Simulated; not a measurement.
# Varying the input for HgPt

The reference input for the program (plane-wave DFT with PAW):

```yaml
crystal:
  lattice:
    - [2.971, 0.0, 0.0]
    - [0.0, 2.971, 0.0]
    - [0.0, 0.0, 3.825]
  atoms:
    - { symbol: Hg, position: [0.0, 0.0, 0.0] }
    - { symbol: Pt, position: [0.5, 0.5, 0.5] }
basis:
  ecutwfc: 420
kpoints:
  mp_grid: { grid: [6, 6, 4] }
hamiltonian:
  xc: pbe
scf:
  occupations: { method: gaussian, width: 0.1 }
output:
  forces: true
  stress: true
  eigenvalues: true
```

Command:

```bash
dft run input.yaml --threads 1 --pin off --max-ram 1331MiB --backend cpu --events-out ev --progress --plain --runs-dir out
```

The run converges in 6 SCF iterations on 30 irreducible k-points: pressure 11.90 GPa, no gap.

These settings were drawn at random to show what each does; none of the numbers is a converged property of the crystal. Each trial's input is given as a difference from the reference's; energies are extrapolated to zero smearing where there is one, and pressure is positive in compression.

**Question.** Trial 1:

```diff
 kpoints:
-  mp_grid: { grid: [6, 6, 4] }
+  mp_grid: { kspacing: 1.0 }
 hamiltonian:
+  dispersion: d3bjatm
 scf:
+  lower_state_search: "off"
```

What does the program give?

**Answer.** The run converges in 6 SCF iterations on 6 irreducible k-points: pressure 5.02 GPa, no gap.

**Question.** Trial 2:

```diff
 kpoints:
-  mp_grid: { grid: [6, 6, 4] }
+  mp_grid: { kspacing: 0.84 }
 scf:
+  mixing: { beta: 0.13 }
+  initial_density: { chi_scale: 0, normalization: atom }
+  max_iter: 74
```

How does this run end?

**Answer.** The run converges in 8 SCF iterations on 6 irreducible k-points: energy 86.7 meV per atom below the reference, pressure 9.87 GPa, no gap.

**Question.** Trial 3:

```diff
 scf:
-  occupations: { method: gaussian, width: 0.1 }
+  occupations: { method: tetrahedron_uncorrected }
+  eigensolver: { kind: davidson, full_accuracy: true }
+  max_iter: 86
```

What happens?

**Answer.** The run converges in 7 SCF iterations on 30 irreducible k-points: energy 151 meV per atom above the reference, pressure 13.44 GPa, no gap. It warns that the printed bands weren't solved further after the SCF.

**Question.** Trial 4 (one atom moved):

```diff
 crystal:
   atoms:
-    - { symbol: Pt, position: [0.5, 0.5, 0.5] }
+    - { symbol: Pt, position: [0.6682935039, 0.5, 0.5] }
 kpoints:
-  mp_grid: { grid: [6, 6, 4] }
+  mp_grid: { grid: [1, 1, 1] }
 hamiltonian:
-  xc: pbe
+  xc: lda
 scf:
+  max_iter: 83
```

How does this run end?

**Answer.** The run converges in 15 SCF iterations on 1 irreducible k-point: pressure 14.85 GPa, largest force 1.720 eV/Å.

**Question.** Trial 5:

```diff
 scf:
-  occupations: { method: gaussian, width: 0.1 }
+  occupations: { method: fixed }
+  n_extra_bands: 20
+  max_iter: 63
```

How does this run end?

**Answer.** It warns that the bands looked metallic on the way. The run stops unconverged after 63 SCF iterations:

```text
Error: did not converge after 63 iterations: dr2 = 6.73e-4 (threshold 1.00e-7), under the density mixer `msr1`, which `scf.mixing.algorithm: auto` chose by the deck's other keys (type `scf.mixing.algorithm: msr1` to keep it); at k-index 28, counted from 0 in this SCF's own list of k-points …
```

Next try, with these keys changed back:

```diff
 scf:
-  occupations: { method: fixed }
+  occupations: { method: gaussian, width: 0.1 }
```

The run converges in 6 SCF iterations on 30 irreducible k-points: the reference's energy to 0.01 meV per atom, pressure 11.90 GPa, no gap.

**Question.** Trial 6:

```diff
 kpoints:
-  mp_grid: { grid: [6, 6, 4] }
+  mp_grid: { kspacing: 1.3 }
 scf:
-  occupations: { method: gaussian, width: 0.1 }
+  occupations: { method: fermi_dirac, width: "0.005 Ry" }
+  max_iter: 100
```

How does this run end?

**Answer.** The run converges in 7 SCF iterations on 6 irreducible k-points: energy 847 meV per atom above the reference, pressure 21.96 GPa, no gap.

Run times: 8 timed runs behind this (inputs of 2 atoms; 1 unconverged or failed) lasted 2.2 to 17 s of wall time each (median 3 s), on one thread of Intel Xeon Platinum 8259CL (Skylake/Cascade Lake), where recorded. Among them: PBE+D3(BJ)+ATM single point, 2.3 s; LDA single point, 2.9 s; PBE single point (5 runs), 2.2 to 7.6 s each. This isn't a like-for-like benchmark. Some hosts were shared, so the times are rough. The program was a development build.
